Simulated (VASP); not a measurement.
# GaP (P6_3mc) in VASP: a series of runs

One crystal, GaP, is run at these levels: PBEsol; tasks: single point.

Everything below comes from runs of VASP 6.6.1. Logs are shortened: lines on timing, memory, paths and dates and some standing lists are left out, and cuts for length are marked.

## (1) The cell of the first run

It takes space group P6_3mc (No. 186, hexagonal). Conventional cell: a = 3.833 Å, b = 3.833 Å, c = 6.318 Å, α = 90.00°, β = 90.00°, γ = 120.00°. Ga (site symmetry 3m) has 4 P at 2.33 to 2.43 Å as nearest neighbours. P (site symmetry 3m) is surrounded by 4 Ga at 2.33 to 2.43 Å.

Measurements of this composition are mostly on another form, of space group No. 216.

## (2) Single point, PBEsol

INCAR reads:

```
  ALGO = Normal
  EDIFF = 1E-7
  ENCUT = 520
  GGA = PS
  ISIF = 2
  ISMEAR = 0
  LASPH = True
  LCHARG = False
  LREAL = False
  LWAVE = False
  NBANDS = 26
  NELM = 100
  PREC = Accurate
  SIGMA = 0.05
```

KPOINTS reads:

```
k-points
0
Gamma
  9 9 4
```

POSCAR reads:

```
GaP
1.0
    3.8328272911      0.0000000000      0.0000000000
   -1.9164136455      3.3193258024      0.0000000000
    0.0000000000      0.0000000000      6.3183073272
Ga P
2 2
Direct
    0.6666666667      0.3333333333      0.5000601198
    0.3333333333      0.6666666667      0.0000601198
    0.6666666667      0.3333333333      0.8850979319
    0.3333333333      0.6666666667      0.3850979319
```

Potentials or basis: VASP PAW PBE potentials, release 64 (Ga_d, P).

Run with:

```console
$ cat potpaw_PBE.64/Ga_d/POTCAR potpaw_PBE.64/P/POTCAR > POTCAR
$ mpirun -np 1 vasp_std > vasp.out
```

OUTCAR:

```text
EDIFF = 1E-7
   ENCUT = 520
   GGA = PS
   ISIF = 2
   ISMEAR = 0
   LASPH = True
   LREAL = False
   NELM = 100
   PREC = Accurate

 ion  position               nearest neighbor table
   1  0.667  0.333  0.500-   4 2.33   4 2.33   4 2.33   3 2.43
   2  0.333  0.667  0.000-   3 2.33   3 2.33   3 2.33   4 2.43
   3  0.667  0.333  0.885-   2 2.33   2 2.33   2 2.33   1 2.43
   4  0.333  0.667  0.385-   1 2.33   1 2.33   1 2.33   2 2.43

  LATTYP: Found a hexagonal cell.
 ALAT       =     3.8328272911
 C/A-ratio  =     1.6484717018

  Lattice vectors:

 A1 = (   3.8328272911,   0.0000000000,   0.0000000000)
 A2 = (  -1.9164136455,   3.3193258024,   0.0000000000)
 A3 = (   0.0000000000,   0.0000000000,   6.3183073272)

Analysis of symmetry for initial positions (statically):
=====================================================================
 Subroutine PRICEL returns:
 Original cell was already a primitive cell.

 Routine SETGRP: Setting up the symmetry group for a
 hexagonal supercell.

 Subroutine GETGRP returns: Found 12 space group operations
 (whereof  6 operations were pure point group operations)
 out of a pool of 24 trial point group operations.

The static configuration has the point symmetry C_3v.
 The point group associated with its full space group is C_6v.

Analysis of symmetry for dynamics (positions and initial velocities):
=====================================================================
 Subroutine PRICEL returns:
 Original cell was already a primitive cell.

 Routine SETGRP: Setting up the symmetry group for a
 hexagonal supercell.

 Subroutine GETGRP returns: Found 12 space group operations
 (whereof  6 operations were pure point group operations)
 out of a pool of 24 trial point group operations.

The dynamic configuration has the point symmetry C_3v.
 The point group associated with its full space group is C_6v.

 Subroutine INISYM returns: Found 12 space group operations
 (whereof  6 operations are pure point group operations),
 and found     1 'primitive' translations

----------------------------------------------------------------------------------------

                                     Primitive cell

  volume of cell :      80.3840

  direct lattice vectors                    reciprocal lattice vectors
     3.832827291  0.000000000  0.000000000     0.260904007  0.150632999  0.000000000
    -1.916413646  3.319325802  0.000000000     0.000000000  0.301265998  0.000000000
     0.000000000  0.000000000  6.318307327     0.000000000  0.000000000  0.158270237

  length of vectors
     3.832827291  3.832827291  6.318307327     0.301265998  0.301265998  0.158270237

  position of ions in fractional coordinates (direct lattice)
     0.666666667  0.333333333  0.500060120
     0.333333333  0.666666667  0.000060120
     0.666666667  0.333333333  0.885097932
     0.333333333  0.666666667  0.385097932

  ion indices of the primitive-cell ions
   primitive index   ion index
                 1           1
                 2           2
                 3           3
                 4           4

----------------------------------------------------------------------------------------

 KPOINTS: k-points

Automatic generation of k-mesh.
 Grid dimensions read from file:
 generate k-points for:    9    9    4

 Generating k-lattice:

  Cartesian coordinates                     Fractional coordinates (reciprocal lattice)
     0.028989334  0.016737000  0.000000000     0.111111111  0.000000000  0.000000000
     0.000000000  0.033474000  0.000000000     0.000000000  0.111111111  0.000000000
     0.000000000  0.000000000  0.039567559     0.000000000  0.000000000  0.250000000

  Length of vectors
     0.033474000  0.033474000  0.039567559

  Shift w.r.t. Gamma in fractional coordinates (k-lattice)
     0.000000000  0.000000000  0.000000000

 Subroutine IBZKPT returns following result:
 ===========================================

 Found     36 irreducible k-points:

 Following reciprocal coordinates:
            Coordinates               Weight
  0.000000  0.000000  0.000000      1.000000
  0.111111  0.000000  0.000000      6.000000
  0.222222 -0.000000  0.000000      6.000000
  0.333333  0.000000  0.000000      6.000000
  0.444444 -0.000000  0.000000      6.000000
  0.111111  0.111111  0.000000      6.000000
[... 16 lines left out ...]
  0.333333  0.222222  0.250000     24.000000
  0.333333  0.333333  0.250000      4.000000
 [... further k-points ...]
   k-points           NKPTS =     36   k-points in BZ     NKDIM =     36   number of bands    NBANDS=     26
   number of dos      NEDOS =    301   number of ions     NIONS =      4
   total plane-waves  NPLWV =  43200
   dimension x,y,z NGX =    30 NGY =   30 NGZ =   48
   dimension x,y,z NGXF=    60 NGYF=   60 NGZF=   96
   ions per type =               2   2
   NGX,Y,Z   is equivalent  to a cutoff of  13.01, 13.01, 12.63 a.u.
   NGXF,Y,Z  is equivalent  to a cutoff of  26.02, 26.02, 25.26 a.u.
 SYSTEM =  unknown system
   PREC   = accura    normal or accurate (medium, high low for compatibility)
   ISTART =      0    job   : 0-new  1-cont  2-samecut
   ICHARG =      2    charge: 1-file 2-atom 10-const
   ISPIN  =      1    spin polarized calculation?
   LNONCOLLINEAR =      F non collinear calculations
   LSORBIT =      F    spin-orbit coupling
   LASPH  =      T    aspherical Exc in radial PAW
   ENCUT  =  520.0 eV  38.22 Ry    6.18 a.u.   7.13  7.13 11.75*2*pi/ulx,y,z
   NELM   =    100;   NELMIN=  2; NELMDL= -5     # of ELM steps
   EDIFF  = 0.1E-06   stopping-criterion for ELM
   LREAL  =      F    real-space projection
   EDIFFG = 0.1E-05   stopping-criterion for IOM
   NSW    =      0    number of steps for IOM
   IBRION =     -1    ionic relax: 0-MD 1-quasi-New 2-CG
   NFREE  =      0    steps in history (QN), initial steepest desc. (CG)
   ISIF   =      2    stress and relaxation
   ISYM   =      2    0-nonsym 1-usesym 2-fastsym
   POTIM  = 0.5000    time-step for ionic-motion
   TEBEG  =    0.0;   TEEND  =   0.0 temperature during run
   PSTRESS=    0.0 pullay stress
   NELECT =      36.0000    total number of electrons
   NUPDOWN=      -1.0000    fix difference up-down
   EMIN   =  10.00;   EMAX   =-10.00  energy-range for DOS
   EFERMI =   0.00;   METHOD = LEGACY
   ISMEAR =     0;   SIGMA  =   0.05  broadening in eV -4-tet -1-fermi 0-gaus
   EFERMI_NEDOS =   21; number of points for ismear=-14 and -15
   IALGO  =     38    algorithm
   IMIX   =      4    mixing-type and parameters
     AMIX     =   0.40;   BMIX     =  1.00
     AMIX_MAG =   1.60;   BMIX_MAG =  1.00
  volume/ion in A,a.u.               =      20.10       135.61
  Fermi-wavevector in a.u.,A,eV,Ry     =   1.252523  2.366925 21.345008  1.568814
  Thomas-Fermi vector in A             =   2.386419
   LORBIT       =      0    0 simple, 1 ext, 2 COOP (PROOUT), +10 PAW based schemes
   GGA     = PS    functional components
   LHFCALC =     F    Hartree Fock is set to
   AEXX    =    0.0000 exact exchange contribution
   IVDW    =     0    specifies the selected vdW correction
   LEPSILON=     F    determine dielectric tensor
   LRPA    =     F    only Hartree local field effects (RPA)
 non-spin polarized calculation
 Gauss-broadening in eV      SIGMA  =   0.05
  energy-cutoff  :      520.00
  volume of cell :       80.38
 maximum number of plane-waves:      2208
 NGX is ok and might be reduce to    30
   NGX = 15   NGY = 15   NGZ = 23

 number of electron      35.9999983 magnetization

 Free energy of the ion-electron system (eV)
  ---------------------------------------------------
  ext. energy  EPLUGINS =         0.00000000
  ---------------------------------------------------
  free energy    TOTEN  =       -19.76850723 eV

  energy without entropy =      -19.76850723  energy(sigma->0) =      -19.76850723

 E-fermi :   5.0084     XC(G=0): -10.0458

 val. band max:        4.7880418443   @ k =   0.0000   0.0000   0.0000
 cond. band min:       5.8890922880   @ k =   0.0000   0.0000   0.0000
 fundamental gap:      1.1010504437
 Fermi energy:         5.0084091626

 k-point     1 :       0.0000    0.0000    0.0000
  band No.  band energies     occupation
      1     -10.0107      2.00000
      2      -9.9260      2.00000
      3      -9.9260      2.00000
      4      -9.9194      2.00000
      5      -9.9132      2.00000
      6      -9.9132      2.00000
[... 18 lines left out ...]
     25      10.1050      0.00000
     26      12.6992      0.00000

 k-point     2 :       0.1111    0.0000    0.0000
  band No.  band energies     occupation
      1     -10.0147      2.00000
      2      -9.9391      2.00000
      3      -9.9215      2.00000
      4      -9.9144      2.00000
      5      -9.9078      2.00000
      6      -9.9066      2.00000
[... 18 lines left out ...]
     25      10.6088      0.00000
     26      11.7179      0.00000

 k-point     3 :       0.2222   -0.0000    0.0000
  band No.  band energies     occupation
      1     -10.0256      2.00000
      2      -9.9675      2.00000
      3      -9.9112      2.00000
      4      -9.9055      2.00000
      5      -9.8945      2.00000
      6      -9.8892      2.00000
[... 18 lines left out ...]
     25      11.3649      0.00000
     26      11.8718      0.00000

 k-point     4 :       0.3333    0.0000    0.0000
  band No.  band energies     occupation
      1     -10.0381      2.00000
      2      -9.9969      2.00000
      3      -9.9023      2.00000
      4      -9.8964      2.00000
      5      -9.8803      2.00000
      6      -9.8706      2.00000
[... 18 lines left out ...]
     25      12.1445      0.00000
     26      13.2046      0.00000

 k-point     5 :       0.4444   -0.0000    0.0000
  band No.  band energies     occupation
      1     -10.0458      2.00000
      2     -10.0154      2.00000
      3      -9.8982      2.00000
      4      -9.8915      2.00000
      5      -9.8718      2.00000
      6      -9.8592      2.00000
[... 18 lines left out ...]
     25      12.7762      0.00000
     26      14.0189      0.00000

 k-point     6 :       0.1111    0.1111    0.0000
  band No.  band energies     occupation
      1     -10.0218      2.00000
      2      -9.9587      2.00000
      3      -9.9147      2.00000
      4      -9.9087      2.00000
      5      -9.8965      2.00000
      6      -9.8962      2.00000
[... 427 lines left out ...]
 k-point    21 :       0.4444    0.1111    0.2500
  band No.  band energies     occupation
      1     -10.0380      2.00000
      2     -10.0200      2.00000
      3      -9.8954      2.00000
      4      -9.8873      2.00000
      5      -9.8760      2.00000
      6      -9.8683      2.00000
[... 18 lines left out ...]
     25      13.2198      0.00000
     26      14.0486      0.00000

 k-point    22 :       0.2222    0.2222    0.2500
  band No.  band energies     occupation
      1     -10.0297      2.00000
      2     -10.0076      2.00000
      3      -9.9007      2.00000
      4      -9.8906      2.00000
      5      -9.8780      2.00000
      6      -9.8749      2.00000
[... 18 lines left out ...]
     25      11.1363      0.00000
     26      12.8280      0.00000

 k-point    23 :       0.3333    0.2222    0.2500
  band No.  band energies     occupation
      1     -10.0312      2.00000
      2     -10.0188      2.00000
      3      -9.8991      2.00000
      4      -9.8820      2.00000
      5      -9.8772      2.00000
      6      -9.8698      2.00000
[... 18 lines left out ...]
     25      12.5348      0.00000
     26      12.8074      0.00000

 k-point    24 :       0.3333    0.3333    0.2500
  band No.  band energies     occupation
      1     -10.0250      2.00000
      2     -10.0250      2.00000
      3      -9.9001      2.00000
      4      -9.8787      2.00000
      5      -9.8726      2.00000
      6      -9.8726      2.00000
[... 18 lines left out ...]
     25      12.9676      0.00000
     26      13.0588      0.00000

 [... further k-points ...]
[... 5 lines left out ...]
  --------------------------------------------------------------------------------------
  -------------------------------------------------------------------------------------
  Total        0.6205013      0.6205013     -0.9841944      0.0000000      0.0000000      0.0000000
  in kB       12.3675416     12.3675416    -19.6165037      0.0000000      0.0000000      0.0000000
  external PRESSURE =       1.7061931 kB  Pullay stress =       0.0000000 kB

 VOLUME and BASIS-vectors are now :
 -----------------------------------------------------------------------------
  energy-cutoff  :      520.00
  volume of cell :       80.38
      direct lattice vectors                 reciprocal lattice vectors
     3.832827291  0.000000000  0.000000000     0.260904007  0.150632999  0.000000000
    -1.916413646  3.319325802  0.000000000     0.000000000  0.301265998  0.000000000
     0.000000000  0.000000000  6.318307327     0.000000000  0.000000000  0.158270237

 POSITION                                       TOTAL-FORCE (eV/Angst)
 -----------------------------------------------------------------------------------
      1.91641      1.10644      3.15953        -0.000000      0.000000      0.610225
     -0.00000      2.21288      0.00038         0.000000     -0.000000      0.610225
      1.91641      1.10644      5.59232         0.000000     -0.000000     -0.610225
     -0.00000      2.21288      2.43317         0.000000     -0.000000     -0.610225
 -----------------------------------------------------------------------------------
    total drift:                               -0.000000      0.000000     -0.000765

  FREE ENERGIE OF THE ION-ELECTRON SYSTEM (eV)
  ---------------------------------------------------
  free  energy   TOTEN  =       -19.7685072347 eV

  energy  without entropy=      -19.7685072347  energy(sigma->0) =      -19.76850723
```

Wall time 79 s (1 thread of Intel Xeon Platinum 8488C (Sapphire Rapids), shared host); peak memory 0.21 GiB.

What came out:

* Free energy: -19.7685 eV
* Pressure: 0.2 GPa
* Largest force: 0.610 eV/Å
* Band gap on the k mesh: 1.10 eV, direct

Forces on the atoms (eV/Å):
```
Ga   0.000  0.000  0.610
Ga   0.000  0.000  0.610
P    0.000  0.000 -0.610
P    0.000  0.000 -0.610
```

Stress tensor (GPa, compression positive):
```
 1.24  0.00  0.00
 0.00  1.24  0.00
 0.00  0.00 -1.96
```

Caveat: the PAW data sets were made with another functional, which shifts forces and pressure a little; an odd mesh through Γ misses points on the zone boundary, where band edges often lie.

## (3) Single point, PBEsol

INCAR reads:

```
SYSTEM = GaP
  PREC = Accurate
  ENCUT = 520
  EDIFF = 1E-6
  ISMEAR = 0
  SIGMA = 0.05
  LREAL = .FALSE.
  LASPH = .TRUE.
  NELM = 100
  ALGO = Fast
  ISIF = 2
  LWAVE = .FALSE.
  LCHARG = .FALSE.
  GGA = PS
  NBANDS = 26
```

KPOINTS reads:

```
regular mesh
0
G
  9 9 4
  0 0 0
```

POSCAR reads:

```
GaP
1.0
    3.9662001622      0.0000000000      0.0000000000
   -1.9831000811      3.4348300969      0.0000000000
    0.0000000000      0.0000000000      5.9005159812
Ga P
2 2
Direct
    0.6666666667      0.3333333333      0.5000601198
    0.3333333333      0.6666666667      0.0000601198
    0.6666666667      0.3333333333      0.8627818285
    0.3333333333      0.6666666667      0.3627818285
```

Potentials or basis: VASP PAW PBE potentials, release 64 (Ga_d, P).

Run with:

```console
$ cat potpaw_PBE.64/Ga_d/POTCAR potpaw_PBE.64/P/POTCAR > POTCAR
$ mpirun -np 1 vasp_std > vasp.out
```

It took 95 s on 1 thread of Intel Xeon Platinum 8488C (Sapphire Rapids), shared host; peak memory 0.22 GiB.

It converged, with:

```
Free energy            : -19.1979 eV
Pressure               : 3.2 GPa
Largest force          : 2.416 eV/Å
Band gap on the k mesh : 0.45 eV, direct
```

Forces in eV/Å, atoms in the order of the input:
```
Ga   0.000  0.000 -2.416
Ga   0.000  0.000 -2.416
P    0.000  0.000  2.416
P    0.000  0.000  2.416
```

Stress tensor (GPa, compression positive):
```
-6.80  0.00  0.00
 0.00 -6.80  0.00
 0.00  0.00 23.10
```

Levels at points of the mesh, in eV from the valence-band top:
```tsv
k point	band 15	band 16	band 17	band 18	band 19	band 20	band 21	band 22
(0.00, 0.00, 0.00)	-1.81	-0.39	0.00	0.00	0.45	1.78	3.05	3.05
(0.00, 0.00, 0.50)	-1.06	-1.06	-1.06	-1.06	1.59	1.59	4.01	4.01
```

Caveat: the PAW data sets were made with another functional, which shifts forces and pressure a little; an odd mesh through Γ misses points on the zone boundary, where band edges often lie.
